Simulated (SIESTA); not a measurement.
Crystal: NiS (Millerite).

```xyz
6
Lattice="4.8095 2.7768 1.0500 -4.8095 2.7768 1.0500 0.0000 -5.5535 1.0500" Properties=species:S:1:pos:R:3 pbc="T T T"
Ni    1.2670    0.7315    0.2772
Ni    0.0000   -1.4630    0.2772
Ni   -1.2670    0.7315    0.2772
S    -1.6218   -0.9363    1.9416
S     0.0000    1.8727    1.9416
S     1.6218   -0.9363    1.9416
```

| Item | Value |
| --- | --- |
| Program | SIESTA 5.4.2 |
| Task | relaxation of cell and atoms |
| Functional | PBE |
| Potentials or basis | PseudoDojo 0.4 standard (PBE files) |
| Basis | SZ (energy shift 0.01 Ry) |
| Grid cutoff | 800 Ry |
| Energy shift | 0.01 Ry |
| k mesh | 6 × 6 × 6 |
| Occupations | fermi-dirac, width 0.05 eV |
| Spin | collinear spin, ferromagnetic start |
| Starting moments | [1.0, 1.0, 1.0, 0.0, 0.0, 0.0] μB |

At the start: pressure 16.2 GPa; volume 14.02 Å³/atom.

Task: How do energy, volume and symmetry change on relaxing?

Result: Over 12 steps the energy falls by 87.7 meV/atom and the volume is 15.52 Å³/atom (+10.7 %); space group R3m (No. 160, to 0.05 Å); moment 0.00 μB per cell.

Step by step:
```
step  energy change (eV)  largest force (eV/Å)  pressure (GPa)  volume (Å³)
   1              0.0000                0.8551           16.21        84.13
   2             -0.1726                0.7463           12.16        85.91
   3             -0.4433                0.5154            4.00        90.63
   4             -0.4971                0.3528            0.04        93.43
   5             -0.5020                0.3073           -0.37        93.84
   6             -0.4867                0.2217            4.13        90.34
   7             -0.4975                0.1644            3.52        90.63
   8             -0.5212                0.1214            0.92        92.54
   9             -0.5205                0.1150            1.27        92.02
  10             -0.5249                0.0748           -0.13        93.33
  11             -0.5260                0.0249            0.22        92.94
  12             -0.5260                0.0038            0.02        93.13
```

Final structure:
```
CELL_PARAMETERS angstrom
4.93378 2.84852 1.10441
-4.93378 2.84852 1.10441
0.00000 -5.69704 1.10442
ATOMIC_POSITIONS crystal
Ni 0.27608 0.01064 0.01064
Ni 0.01064 0.01064 0.27608
Ni 0.01064 0.27608 0.01064
S 0.38495 0.71544 0.71544
S 0.71544 0.71544 0.38495
S 0.71544 0.38495 0.71544
```

Caveat: the basis has no polarisation orbitals; short orbitals over semicore shells can move pressures by several GPa; the volume moved by +11 % from the deposited cell, more than functionals usually miss; the basis of atomic orbitals isn't converged, which shifts pressures, moduli and gaps.

The PBE cell relaxation behind this (6 atoms in its input) needed 6.5 min (wall time) on one thread of Arm Neoverse V1. Launch command: `siesta < NiS.fdf > NiS.out 2>&1`. The host was shared with other jobs.
